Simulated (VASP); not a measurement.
# AlP (F-43m) in VASP: a series of runs

Aim: see how the results for AlP move with the level of theory and the settings. Levels: PBEsol, r2SCAN. Tasks: single point.

All numbers are computed with VASP 6.6.1; they aren't measurements. Logs are shortened: lines on timing, memory, paths and dates and some standing lists are left out, and cuts for length are marked.

## 1. The undisturbed crystal

Symmetry: F-43m, No. 216, cubic system. Conventional cell: a = 5.470 Å, b = 5.470 Å, c = 5.470 Å, α = 90.00°, β = 90.00°, γ = 90.00°. Al (site symmetry -43m) has 4 P at 2.37 Å as nearest neighbours. Around P (site symmetry -43m) lie 4 Al at 2.37 Å.

## 2. Single point, PBEsol (all atoms moved at random, cell strained at random)

Input file INCAR:

```
SYSTEM = AlP
ALGO = Fast
EDIFF = 1E-6
ENCUT = 520
GGA = PS
ISIF = 2
ISMEAR = 0
LASPH = .TRUE.
LCHARG = .FALSE.
LREAL = .FALSE.
LWAVE = .FALSE.
NBANDS = 11
NELM = 100
PREC = Accurate
SIGMA = 0.02
```

Input file KPOINTS:

```
k-points
0
G
  8 8 8
  0 0 0
```

Input file POSCAR:

```
AlP
1.0
   -0.0082310100      2.7121450500      2.8257711450
    2.7335129700     -0.0476144850      2.8651546200
    2.7143254500      2.7323410050     -0.0284269650
Al P
1 1
Direct
   -0.0164556962      0.0013428729      0.0294588149
    0.7664556962      0.7486571271      0.7205411851
```

Potentials or basis: VASP PAW PBE potentials, release 64 (Al, P).

Command:

```console
cat potpaw_PBE.64/Al/POTCAR potpaw_PBE.64/P/POTCAR > POTCAR
mpirun -np 1 vasp_std > vasp.out
```

OUTCAR:

```text
SYSTEM = AlP
   EDIFF = 1E-6
   ENCUT = 520
   GGA = PS
   ISIF = 2
   ISMEAR = 0
   LASPH = .TRUE.
   LREAL = .FALSE.
   NELM = 100
   PREC = Accurate

 ion  position               nearest neighbor table
   1  0.984  0.001  0.029-   2 2.23   2 2.44   2 2.47   2 2.50
   2  0.766  0.749  0.721-   1 2.23   1 2.44   1 2.47   1 2.50

  Warning from LATTYP: Got some problem with cell dimensions!
  Tried to take original basis but could not verify dimensions!
  LATTYP: Found a triclinic cell.
 ALAT       =     3.9445111745
 B/A-ratio  =     2.4248449592
 C/A-ratio  =     0.9764202940
 COS(alpha) =     0.0032207517
 COS(beta)  =     0.4953975872
 COS(gamma) =     0.8187037510

  Lattice vectors:

 A1 = (  -2.7225564600,  -0.0201959550,   2.8541981100)
 A2 = (  -5.4725314500,   5.4517086300,   5.6405857800)
 A3 = (  -2.7143254500,  -2.7323410050,   0.0284269650)

Analysis of symmetry for initial positions (statically):
=====================================================================
 Subroutine PRICEL returns:
 Original cell was already a primitive cell.

 Routine SETGRP: Setting up the symmetry group for a
 triclinic supercell.

 Subroutine GETGRP returns: Found  1 space group operations
 (whereof  1 operations were pure point group operations)
 out of a pool of  2 trial point group operations.

The static configuration has the point symmetry C_1 .

Analysis of symmetry for dynamics (positions and initial velocities):
=====================================================================
 Subroutine PRICEL returns:
 Original cell was already a primitive cell.

 Routine SETGRP: Setting up the symmetry group for a
 triclinic supercell.

 Subroutine GETGRP returns: Found  1 space group operations
 (whereof  1 operations were pure point group operations)
 out of a pool of  2 trial point group operations.

The dynamic configuration has the point symmetry C_1 .

 Subroutine INISYM returns: Found  1 space group operations
 (whereof  1 operations are pure point group operations),
 and found     1 'primitive' translations

----------------------------------------------------------------------------------------

                                     Primitive cell

  volume of cell :      42.8380

  direct lattice vectors                    reciprocal lattice vectors
    -0.008231010  2.712145050  2.825771145    -0.182716874  0.183357466  0.177368933
     2.733512970 -0.047614485  2.865154620     0.182036229 -0.179042628  0.172373449
     2.714325450  2.732341005 -0.028426965     0.184538543  0.180864297 -0.173054095

[... 94 lines left out ...]
   NELECT =       8.0000    total number of electrons
   NUPDOWN=      -1.0000    fix difference up-down
   EMIN   =  10.00;   EMAX   =-10.00  energy-range for DOS
   EFERMI =   0.00;   METHOD = LEGACY
   ISMEAR =     0;   SIGMA  =   0.02  broadening in eV -4-tet -1-fermi 0-gaus
   EFERMI_NEDOS =   21; number of points for ismear=-14 and -15
   IALGO  =     68    algorithm
   IMIX   =      4    mixing-type and parameters
     AMIX     =   0.40;   BMIX     =  1.00
     AMIX_MAG =   1.60;   BMIX_MAG =  1.00
  volume/ion in A,a.u.               =      21.42       144.54
  Fermi-wavevector in a.u.,A,eV,Ry     =   0.935754  1.768319 11.913748  0.875636
  Thomas-Fermi vector in A             =   2.062694
   LORBIT       =      0    0 simple, 1 ext, 2 COOP (PROOUT), +10 PAW based schemes
   GGA     = PS    functional components
   LHFCALC =     F    Hartree Fock is set to
   AEXX    =    0.0000 exact exchange contribution
   IVDW    =     0    specifies the selected vdW correction
   LEPSILON=     F    determine dielectric tensor
   LRPA    =     F    only Hartree local field effects (RPA)
 non-spin polarized calculation
 RMM-DIIS sequential band-by-band and
 Gauss-broadening in eV      SIGMA  =   0.02
  energy-cutoff  :      520.00
  volume of cell :       42.84
 maximum number of plane-waves:      1164
 NGX is ok and might be reduce to    30
   NGX = 15   NGY = 15   NGZ = 15

 number of electron       8.0000000 magnetization

 Free energy of the ion-electron system (eV)
  ---------------------------------------------------
  ext. energy  EPLUGINS =         0.00000000
  ---------------------------------------------------
  free energy    TOTEN  =       -10.76627999 eV

  energy without entropy =      -10.76627999  energy(sigma->0) =      -10.76627999

 E-fermi :   4.6144     XC(G=0):  -9.1742

 val. band max:        4.5079319641   @ k =   0.0000   0.0000   0.0000
 cond. band min:       5.2832992938   @ k =  -0.0000   0.5000   0.5000
 fundamental gap:      0.7753673298
 Fermi energy:         4.6143704285

 k-point     1 :       0.0000    0.0000    0.0000
  band No.  band energies     occupation
      1      -7.1788      2.00000
      2       3.4259      2.00000
      3       4.2681      2.00000
      4       4.5079      2.00000
      5       6.7639      0.00000
      6       8.3298      0.00000
      7       8.5470      0.00000
      8       8.8194      0.00000
      9      12.4428      0.00000
     10      13.2767      0.00000
     11      13.7106      0.00000
[... 309 lines left out ...]
 k-point    24 :       0.2500    0.3750    0.0000
  band No.  band energies     occupation
      1      -5.9332      2.00000
      2      -0.0312      2.00000
      3       2.4374      2.00000
      4       2.7813      2.00000
      5       6.7333      0.00000
      6       8.1781      0.00000
      7      10.8116      0.00000
      8      11.7260      0.00000
      9      13.1914      0.00000
     10      14.9726      0.00000
     11      16.5723      0.00000

 [... further k-points ...]

------------------------ aborting loop because EDIFF is reached ----------------------------------------

  FORCE on cell =-STRESS in cart. coord.  units (eV):
  Direction    XX          YY          ZZ          XY          YZ          ZX
  --------------------------------------------------------------------------------------
  -------------------------------------------------------------------------------------
  Total       -0.5756775     -0.3737682     -1.0996386      0.9351177     -0.8492940     -0.8175996
  in kB      -21.5308238    -13.9792461    -41.1274076     34.9741885    -31.7643100    -30.5789116
  external PRESSURE =     -25.5458259 kB  Pullay stress =       0.0000000 kB

 VOLUME and BASIS-vectors are now :
 -----------------------------------------------------------------------------
  energy-cutoff  :      520.00
  volume of cell :       42.84
      direct lattice vectors                 reciprocal lattice vectors
    -0.008231010  2.712145050  2.825771145    -0.182716874  0.183357466  0.177368933
     2.733512970 -0.047614485  2.865154620     0.182036229 -0.179042628  0.172373449
     2.714325450  2.732341005 -0.028426965     0.184538543  0.180864297 -0.173054095

 POSITION                                       TOTAL-FORCE (eV/Angst)
 -----------------------------------------------------------------------------------
      0.07554      2.74794      2.78228        -1.500845     -1.043727      1.162479
      3.99594      4.01186      4.29036         1.500845      1.043727     -1.162479
 -----------------------------------------------------------------------------------
    total drift:                               -0.000116     -0.000193      0.000286

  FREE ENERGIE OF THE ION-ELECTRON SYSTEM (eV)
  ---------------------------------------------------
  free  energy   TOTEN  =       -10.7662799905 eV

  energy  without entropy=      -10.7662799905  energy(sigma->0) =      -10.76627999
```

stdout:

```text
POSCAR found type information on POSCAR AlP
 POSCAR found :  2 types and       2 ions
 scaLAPACK will be used
 -----------------------------------------------------------------------------
|                                                                             |
|                                                                             |
|     You enforced a specific xc type in the INCAR file but a different       |
|     I HOPE YOU KNOW WHAT YOU ARE DOING!                                     |
|                                                                             |
 -----------------------------------------------------------------------------

 LDA part: xc-table for (Slater+PW92), standard interpolation
 POSCAR, INCAR and KPOINTS ok, starting setup
 FFT: planning ... GRIDC
 FFT: planning ... GRID_SOFT
 FFT: planning ... GRID
 WAVECAR not read
 entering main loop
```

It took 49 s on 1 thread of Intel Xeon 6975P-C (Granite Rapids), shared host; peak memory 0.24 GiB.

Results:

| Item | Value |
| --- | --- |
| Free energy | -10.7663 eV |
| Pressure | -2.6 GPa |
| Largest force | 2.166 eV/Å |
| Band gap on the k mesh | 0.78 eV, indirect (least direct gap 2.26 eV) |

Forces in eV/Å, atoms in the order of the input:
```
Al  -1.501 -1.044  1.162
P    1.501  1.044 -1.162
```

Caveat: the PAW data sets were made with another functional, which shifts forces and pressure a little. A k mesh can miss the band edges.

## 3. Single point, r2SCAN (functional r2SCAN, strained and moved within the space group)

Input file POSCAR:

```
AlP
1.0
    0.0000000000      2.7630028800      2.7630028800
    2.7630028800      0.0000000000      2.7630028800
    2.7630028800      2.7630028800      0.0000000000
Al P
1 1
Direct
    0.0000000000      0.0000000000      0.0000000000
    0.7500000000      0.7500000000      0.7500000000
```

Input file INCAR.step1:

```
  ALGO = Normal
  EDIFF = 1E-4
  ENCUT = 520
  GGA = PE
  ISMEAR = 0
  LASPH = T
  LCHARG = F
  LREAL = F
  LWAVE = T
  NBANDS = 11
  NELM = 100
  PREC = Accurate
  SIGMA = 0.02
```

Input file INCAR.step2:

```
  ALGO = Normal
  EDIFF = 1E-7
  ENCUT = 520
  ISIF = 2
  ISMEAR = 0
  ISTART = 1
  LASPH = T
  LCHARG = F
  LMIXTAU = T
  LREAL = F
  LWAVE = F
  METAGGA = R2SCAN
  NBANDS = 11
  NELM = 100
  PREC = Accurate
  SIGMA = 0.02
```

Input file KPOINTS:

```
k-points
0
Gamma
  8 8 8
```

Potentials or basis: VASP PAW PBE potentials, release 64 (Al, P).

Command:

```console
cat potpaw_PBE.64/Al/POTCAR potpaw_PBE.64/P/POTCAR > POTCAR
cp INCAR.step1 INCAR
mpirun -np 1 vasp_std > vasp.out
cp INCAR.step2 INCAR
mpirun -np 1 vasp_std > vasp.out
```

Wall time 30 s (1 thread of Intel Xeon 6975P-C (Granite Rapids), shared host); peak memory 0.16 GiB.

The run converged. Its results:

```
Free energy            : -17.1998 eV
Pressure               : -2.5 GPa
Band gap on the k mesh : 1.97 eV, indirect (least direct gap 3.67 eV)
```

Levels at points of the mesh, in eV from the valence-band top:
```
           k point  band 1  band 2  band 3  band 4  band 5  band 6  band 7  band 8  band 9
(0.00, 0.00, 0.00)  -11.78    0.00    0.00    0.00    3.67    4.92    4.92    4.92    9.27
(0.50, 0.00, 0.00)  -10.13   -5.51   -0.77   -0.77    3.18    5.21    5.21    8.83   12.05
(0.50, 0.50, 0.00)   -9.47   -5.31   -2.11   -2.11    1.97    2.85   11.66   11.66   12.61
```

Caveat: the PAW data sets were made with another functional, which shifts forces and pressure a little.

## 4. Single point, PBEsol (cell and atoms relaxed tightly for response)

Input file INCAR:

```
PREC = Accurate
ENCUT = 520
EDIFF = 1E-6
ISMEAR = 0
SIGMA = 0.01
LREAL = False
LASPH = True
NELM = 100
ALGO = Fast
ISIF = 2
LWAVE = False
LCHARG = True
GGA = PS
LELF = True
LVHAR = True
NBANDS = 11
```

Input file KPOINTS:

```
regular mesh
0
Gamma
  8 8 8
```

Input file POSCAR:

```
AlP
1.0
    0.0000000000      2.7351727429      2.7351727429
    2.7351727429      0.0000000000      2.7351727429
    2.7351727429      2.7351727429      0.0000000000
Al P
1 1
Direct
    0.0000000000      0.0000000000      0.0000000000
    0.7500000000      0.7500000000      0.7500000000
```

Command:

```console
cat potpaw_PBE.64/Al/POTCAR potpaw_PBE.64/P/POTCAR > POTCAR
mpirun -np 1 vasp_std > vasp.out
```

Run time: 7.3 s. Hardware: 1 thread of Intel Xeon 6975P-C (Granite Rapids), shared host; peak memory 0.16 GiB.

It converged, with:

- Free energy: -10.9952 eV
- Pressure: 0.0 GPa
- Band gap on the k mesh: 1.45 eV, indirect (least direct gap 3.16 eV)

Levels at points of the mesh, in eV from the valence-band top:
```tsv
k point	band 1	band 2	band 3	band 4	band 5	band 6	band 7	band 8	band 9
(0.00, 0.00, 0.00)	-11.49	0.00	0.00	0.00	3.16	4.50	4.50	4.50	8.80
(0.50, 0.00, 0.00)	-9.81	-5.56	-0.76	-0.76	2.71	4.75	4.75	8.06	11.50
(0.50, 0.50, 0.00)	-9.15	-5.32	-2.11	-2.11	1.45	2.37	10.94	10.94	11.89
```

Caveat: the PAW data sets were made with another functional, which shifts forces and pressure a little. A k mesh can miss the band edges.

## 5. Summary

```tsv
level	cell	smearing	gap on the mesh (eV)	pressure (GPa)
PBEsol	all atoms moved at random, cell strained at random	gaussian 0.02 eV	0.78	-2.6
r2SCAN	functional r2SCAN, strained and moved within the space group	gaussian 0.02 eV	1.97	-2.5
PBEsol	cell and atoms relaxed tightly for response	gaussian 0.01 eV	1.45	0.0
```

Alike in all rows: task single point; potentials or basis VASP PAW PBE potentials, release 64 (Al, P); no spin polarisation; k mesh 8 × 8 × 8; cutoff (eV) 520.

Caveats: the PAW data sets were made with another functional, which shifts forces and pressure a little.

Absolute energies hang on the potentials; compare differences alone.
